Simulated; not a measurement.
SrGaGeH: settings compared

The input file (plane waves):

```yaml
crystal:
  lattice:
    - [4.24337, 0.0, 0.0]
    - [-2.121685, 3.674871, 0.0]
    - [0.0, 0.0, 4.994134]
  atoms:
    - { symbol: Sr, position: [0.0, 0.0, 0.0] }
    - { symbol: H, position: [0.6667, 0.3333, 0.9056] }
    - { symbol: Ge, position: [0.3333, 0.6667, 0.4402] }
    - { symbol: Ga, position: [0.6667, 0.3333, 0.5585] }
  symmetry: { tolerance: 0.0003 }
kpoints:
  mp_grid: { grid: [5, 5, 4], shift: [0, 0, 0] }
magnetization:
  spin_polarized: false
scf:
  occupations: { method: fermi_dirac }
hamiltonian:
  pseudopotentials: { kind: paw }
  xc: r2scan
basis:
  ecutwfc: 500
output:
  forces: true
  stress: true
  eigenvalues: true
  write_density: true
  write_potential: true
  elf: true
  volumetric_format: npy
```

Launch command:

```bash
dft run input.yaml --threads 1 --pin off --max-ram 2560MiB --backend cpu --events-out ev --progress --plain --runs-dir out
```

Origin of the cell: a database entry, scaled a little.

The smearing width isn't typed, so it takes its default of 0.1 eV.

Output of this run (shortened):

```
Warning: the atoms were moved onto the symmetric positions of the space group found under crystal.symmetry.tolerance 3.0e-4 (fractional; no operation is sought that the atoms, as they stand i […]
Pseudopotentials: kind: paw
Pseudopotential: Sr, paw, valence charge 10, recommended cutoff 500 eV (meta_gga), Sr.paw
Pseudopotential: H, paw, valence charge 1, recommended cutoff 500 eV (meta_gga), H.paw
Pseudopotential: Ge, paw, valence charge 14, recommended cutoff 500 eV (meta_gga), Ge.paw
Pseudopotential: Ga, paw, valence charge 13, recommended cutoff 500 eV (meta_gga), Ga.paw
Functional definition: r2SCAN
  exchange = r2scan_x(k0 = k0, k1 = k1, a1 = a1)
  correlation = r2scan_c
Crystal: 4 atoms, lattice volume = 77.878 Å³
Basis set: ecut = 500 eV, 1981 PW (Γ), exchange–correlation on 128×128×160 points (64 copies of the dense FFT grid, shifted against one another)
[… 15 lines left out …]
Initial density: superposition of atomic densities (neutral atoms: chi_scale 0, normalization atom), corrected by the library's trained network
Functional: x = r2scan, c = r2scan; τ floored in thin density (d = 2e-4 eV/Å³)
SCF iter   1: F=—  HF=-11666.497844 eV  Δρ=7.07e-3  dr2=3.33e-2  dr2_τ=1.06e-2
SCF iter   2: F=—  HF=-11666.549915 eV  Δρ=2.64e-3  dr2=6.03e-3  dr2_τ=2.22e-4
SCF iter   3: F=—  HF=-11666.549384 eV  Δρ=1.79e-3  dr2=2.20e-3  dr2_τ=7.82e-5
SCF iter   4: F=—  HF=-11666.549479 eV  Δρ=3.46e-4  dr2=5.52e-5  dr2_τ=3.44e-6
SCF iter   5: F=—  HF=-11666.549466 eV  Δρ=1.49e-4  dr2=1.58e-5  dr2_τ=5.60e-7
SCF iter   6: F=—  HF=-11666.549469 eV  Δρ=5.85e-5  dr2=2.40e-6  dr2_τ=1.03e-7
SCF iter   7: F=—  HF=-11666.549471 eV  Δρ=1.61e-5  dr2=1.97e-7  dr2_τ=4.51e-9
SCF iter   8: F=-11666.549471 eV  HF=-11666.549471 eV  Δρ=1.41e-6  dr2=1.87e-9  dr2_τ=9.96e-11
SCF 1 converged in 8 iterations: F = -11666.549471 eV  dr2 = 1.87e-9
SCF converged after 8 iterations
Free energy (F): -11666.549471 eV
Harris-Foulkes:  -11666.549471 eV  (|F-HF|=9.22e-10)
Internal energy: -11666.548406 eV  (E = F + TS)
E sigma→0 (E₀):  -11666.548939 eV
Entropy (-TS):   -0.001064 eV (-0.266 meV/atom)
Fermi energy:    8.785328 eV
--- Per-component energies (eV) ---
  E_band       = -303.304154
  E_kinetic    = 486.175307
  E_local      = -5343.459971  (includes V_loc(G=0)·N_el)
  E_nonlocal   = 1047.824592
  E_hartree    = 2299.585903
  E_xc         = -305.055845
  E_vxc        = -318.873424  (∫ρ·V_xc dr)
  E_paw        = -6752.994763  (= ΣΔE_a)
  E_vpaw       = -791.037400  (= ΣTr[D̂ρ^β])
  E_aug_tail   = -0.000449  (compensation charges beyond the density's cutoff)
  E_vtau       = 16.894225  (kinetic-family band-sum trace: ∫τ·v_τ [+ j·A + Jᵃ·Aᵃ] dr)
  E_ewald      = -3096.738307
  E_core_change = -1.884872  (= ΣΔE_core)
  E_smearing   = -0.001064  (= −TS)
  Σ components = -11666.549471   (vs F -11666.549471, Δ=0.00e0)
--- Forces (eV/Å), atoms counted from 1 ---
  atom   1  Sr     0.000000     0.000000     0.052514
  atom   2  H      0.000000     0.000000    -0.035674
  atom   3  Ge     0.000000     0.000000    -0.010154
  atom   4  Ga     0.000000    -0.000000    -0.006676
  max |Σ_I F_I| component: 9.54e-6 eV/Å
--- Stress (GPa, compression-positive) ---
       -1.164851      -0.000000      -0.000000
        0.000000      -1.164851      -0.000000
       -0.000000      -0.000000      -0.686457
  P = ⅓ Tr σ = -1.0054 GPa (-10.054 kbar)
```

The same input was run again with these changes:

1. `scf.mixing.algorithm` default → anderson; `scf.mixing.beta` default → 0.05; `scf.mixing.ndim` default → 8; `scf.occupations.method` fermi_dirac → gaussian; `scf.occupations.width` default → 0.005
2. `basis.ecutwfc` 500 → "450 eV"; `scf.occupations.method` fermi_dirac → tetrahedron
3. `basis.ecutwfc` 500 → "200 eV"; `hamiltonian.xc` r2scan → revpbe
4. `scf.lower_state_search` default → standard

```json
{"run": "base", "end": "converged", "SCF iterations": "8", "P (GPa)": "-1.01", "max force component (eV/Å)": "0.053", "moment (μB)": "–", "ΔE(σ→0) (meV/atom)": "0"}
{"run": "1", "end": "converged", "SCF iterations": "13", "P (GPa)": "-1.01", "max force component (eV/Å)": "0.052", "moment (μB)": "–", "ΔE(σ→0) (meV/atom)": "-0.09"}
{"run": "2", "end": "converged", "SCF iterations": "7", "P (GPa)": "-1.01", "max force component (eV/Å)": "0.052", "moment (μB)": "–", "ΔE(σ→0) (meV/atom)": "1.02"}
{"run": "3", "end": "converged", "SCF iterations": "8", "P (GPa)": "0.75", "max force component (eV/Å)": "0.356", "moment (μB)": "–", "ΔE(σ→0) (meV/atom)": "–"}
{"run": "4", "end": "converged", "SCF iterations": "8", "P (GPa)": "-1.01", "max force component (eV/Å)": "0.053", "moment (μB)": "–", "ΔE(σ→0) (meV/atom)": "0.00"}
```

Energies are compared only where functional, datasets, charge and starting cell are the same.

Not properties of the system: run 3 (too coarse or loose: `basis.ecutwfc` = "200 eV").

Run 2: forces and stress under tetrahedra may miss the slope of the energy; the cutoff lies below the datasets' advice.
Run 3: forces of this functional can be a tenth off on datasets made under PBE; the cutoff lies below the datasets' advice; the k mesh is coarse if the cell is a metal.

The base run ran for 6.1 s on 1 thread of Intel(R) Xeon(R) Platinum 8559C (Emerald Rapids), on a shared host, peak memory 0.56 GiB, from the program's own first density.
